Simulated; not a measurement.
# GeSe: Cu interstitial

All numbers below come from DFT PBE, scalar-relativistic, plane waves, PAW. Run with 420 eV cutoff, 2×2×2 k-mesh, shifted by half a step, Gaussian smearing of 0.01 eV, collinear spin.

Host crystal, relaxed:

```
Ge Se
1.0
    11.19414    0.00000    0.00000
     0.00000    3.87972    0.00000
     0.00000    0.00000    4.53425
Ge Se
4 4
Cartesian
  1.4179 0.9699 0.5472
  9.7763 2.9098 3.9870
  4.1792 2.9098 2.8143
  7.0149 0.9699 1.7199
  9.5437 0.9699 2.2641
  1.6505 2.9098 2.2701
  7.2475 2.9098 -0.0030
  3.9466 0.9699 4.5373
```

Supercell of 32 atoms, rows in host cell vectors: 0 2 1; 0 -2 1; 1 0 0. Atoms relax at the host's cell from a start displaced at random by 0.06 Å near the defect, so other minima may exist. The cell is small, so energies carry finite-size errors of tenths of an eV. The host's Kohn–Sham gap is 0.88 eV.

Starting moments were lost in some runs.

Defect: Cu interstitial, charge +1.

Command:

```bash
dft run input.yaml --threads 4 --pin off --max-ram 10240MiB --backend cpu --events-out ev --progress --plain --runs-dir out
```

The input:

```yaml
crystal:
  lattice:
    - [0.0, 7.7594317313, 4.5342492391]
    - [0.0, -7.7594317313, 4.5342492391]
    - [11.1941442397, 0.0, 0.0]
  atoms:
    - { symbol: Ge, position: [0.3594303317, 0.7268823028, 0.1258387694] }
    - { symbol: Ge, position: [0.1075950688, 0.9812647529, 0.134947869] }
    - { symbol: Ge, position: [0.6350552932, 0.5084636082, 0.1391272123] }
    - { symbol: Ge, position: [0.8527377441, 0.234562, 0.1256527137] }
    - { symbol: Ge, position: [0.8862575597, 0.0094232781, 0.8712949466] }
    - { symbol: Ge, position: [0.6424628591, 0.2656236119, 0.8678922565] }
    - { symbol: Ge, position: [0.1348191766, 0.7606122831, 0.8713988833] }
    - { symbol: Ge, position: [0.3910224072, 0.5168647968, 0.8679023645] }
    - { symbol: Ge, position: [0.732807737, 0.8638035532, 0.3807392982] }
    - { symbol: Ge, position: [0.4962254851, 0.1225957427, 0.3848072512] }
    - { symbol: Ge, position: [0.9889667942, 0.6079570252, 0.3809491444] }
    - { symbol: Ge, position: [0.2480210626, 0.3713672141, 0.3850023384] }
    - { symbol: Ge, position: [0.5137239049, 0.8898584717, 0.6248355097] }
    - { symbol: Ge, position: [0.2380010889, 0.1124752949, 0.5972821102] }
    - { symbol: Ge, position: [0.7668623265, 0.6413356899, 0.626607734] }
    - { symbol: Ge, position: [0.015402327, 0.3881633463, 0.6248088652] }
    - { symbol: Se, position: [0.570000357, 0.9459802606, 0.853359924] }
    - { symbol: Se, position: [0.3315024921, 0.2043279921, 0.8398785922] }
    - { symbol: Se, position: [0.8173251658, 0.691826688, 0.8554638531] }
    - { symbol: Se, position: [0.0713505891, 0.4443073501, 0.8533694098] }
    - { symbol: Se, position: [0.6837961582, 0.8118431343, 0.1488382285] }
    - { symbol: Se, position: [0.4242275776, 0.0463302638, 0.1571294582] }
    - { symbol: Se, position: [0.9372947796, 0.558975405, 0.1489570581] }
    - { symbol: Se, position: [0.1747181431, 0.3023815521, 0.1553561667] }
    - { symbol: Se, position: [0.9343685541, 0.0631661688, 0.6417223836] }
    - { symbol: Se, position: [0.7012289907, 0.324497668, 0.6407728404] }
    - { symbol: Se, position: [0.18874576, 0.8087970443, 0.6418159959] }
    - { symbol: Se, position: [0.4500488882, 0.5756143541, 0.640752546] }
    - { symbol: Se, position: [0.3104676457, 0.6846636659, 0.354430686] }
    - { symbol: Se, position: [0.0502481526, 0.9253183195, 0.3627019244] }
    - { symbol: Se, position: [0.5679850743, 0.4427838506, 0.3616003] }
    - { symbol: Se, position: [0.8095400195, 0.1852417836, 0.3541981084] }
    - { symbol: Cu, position: [0.4026177611, 0.2782311201, 0.047109624], spin: 2.0 }
  host:
    lattice:
      - [11.1941442397, 0.0, 0.0]
      - [0.0, 3.8797158657, 0.0]
      - [0.0, 0.0, 4.5342492391]
    atoms:
      - { symbol: Ge, position: [0.1266619976, 0.25, 0.1206849163] }
      - { symbol: Ge, position: [0.8733380024, 0.75, 0.8793150837] }
      - { symbol: Ge, position: [0.3733380024, 0.75, 0.6206849163] }
      - { symbol: Ge, position: [0.6266619976, 0.25, 0.3793150837] }
      - { symbol: Se, position: [0.8525597424, 0.25, 0.4993368873] }
      - { symbol: Se, position: [0.1474402576, 0.75, 0.5006631127] }
      - { symbol: Se, position: [0.6474402576, 0.75, -0.0006631127] }
      - { symbol: Se, position: [0.3525597424, 0.25, 1.0006631127] }
total_charge: 1
basis:
  ecutwfc: 420
  xc_grid: 2
kpoints:
  mp_grid: { grid: [2, 2, 2], shift: [0.5, 0.5, 0.5] }
hamiltonian:
  xc: pbe
scf:
  occupations: { method: gaussian, width: 0.01 }
output:
  forces: true
  stress: false
  eigenvalues: true
  populations: true
  charged_corrections:
    defect_position: [0.3875, 0.2625, 0.0625]
    epsilon: [[18.0728, 0.0, 0.0], [0.0, 27.6397, 0.0], [0.0, 0.0, 21.1788]]
magnetization:
  spin_polarized: true
relax:
  adjacent_minimum: "off"
  f_tol: 0.025
  max_steps: 45
```

From the output:

```
Warning: RAYON_NUM_THREADS=4 ignored (pool sized by the plan → 4); use --threads N
Crystal: 33 atoms, lattice volume = 787.692 Å³
Basis set: ecut = 420 eV, 15331 PW (Γ), exchange–correlation on 128×128×150 points (8 copies of the dense FFT grid, shifted against one another)
Bands: 300, of which v1, the nominal top of the filled ones, is band 249 counted from 1 (248 counted from 0)
Symmetry: 1 space group operations
Space group: P1 (ITA 1), of the structure as read, at distance tolerance 9.2e-5 Å
k-points: 4 of 8 (time reversal used)
relax step   1: F+E_penalty+E_count = -162865.20159073 eV  Δ(F+E_penalty+E_count) = +0.000e0 eV  max|allowed force component| = 2.436e-1 eV/Å  Δτ_max = 0.0000 Å
relax step   2: F+E_penalty+E_count = -162865.22015419 eV  Δ(F+E_penalty+E_count) = -1.856e-2 eV  max|allowed force component| = 1.983e-1 eV/Å  Δτ_max = 0.1947 Å
relax step   3: F+E_penalty+E_count = -162865.26859572 eV  Δ(F+E_penalty+E_count) = -4.844e-2 eV  max|allowed force component| = 1.054e-1 eV/Å  Δτ_max = 0.0932 Å
relax step   4: F+E_penalty+E_count = -162865.27240423 eV  Δ(F+E_penalty+E_count) = -3.809e-3 eV  max|allowed force component| = 4.726e-2 eV/Å  Δτ_max = 0.0685 Å
relax step   5: F+E_penalty+E_count = -162865.27475909 eV  Δ(F+E_penalty+E_count) = -2.355e-3 eV  max|allowed force component| = 6.782e-2 eV/Å  Δτ_max = 0.0211 Å
relax step   6: F+E_penalty+E_count = -162865.27369820 eV  Δ(F+E_penalty+E_count) = +1.061e-3 eV  max|allowed force component| = 4.492e-2 eV/Å  Δτ_max = 0.0683 Å
relax step   7: F+E_penalty+E_count = -162865.27526326 eV  Δ(F+E_penalty+E_count) = -5.042e-4 eV  max|allowed force component| = 7.186e-2 eV/Å  Δτ_max = 0.0205 Å
relax step   8: F+E_penalty+E_count = -162865.27604073 eV  Δ(F+E_penalty+E_count) = -7.775e-4 eV  max|allowed force component| = 1.467e-2 eV/Å  Δτ_max = 0.0142 Å
relax step   9: F+E_penalty+E_count = -162865.27604083 eV  Δ(F+E_penalty+E_count) = -1.026e-7 eV  max|allowed force component| = 1.467e-2 eV/Å  Δτ_max = 0.0000 Å
SCF converged after 3 iterations
Free energy (F): -162865.276041 eV
E sigma→0 (E₀):  -162865.276041 eV
Fermi energy:    8.380771 eV
```

The relaxation gained 0.07 eV in 9 steps. The run took 6.2 min on 4 threads of Intel(R) Xeon(R) 6975P-C (Granite Rapids), with other jobs on the host, peak memory 4.8 GiB.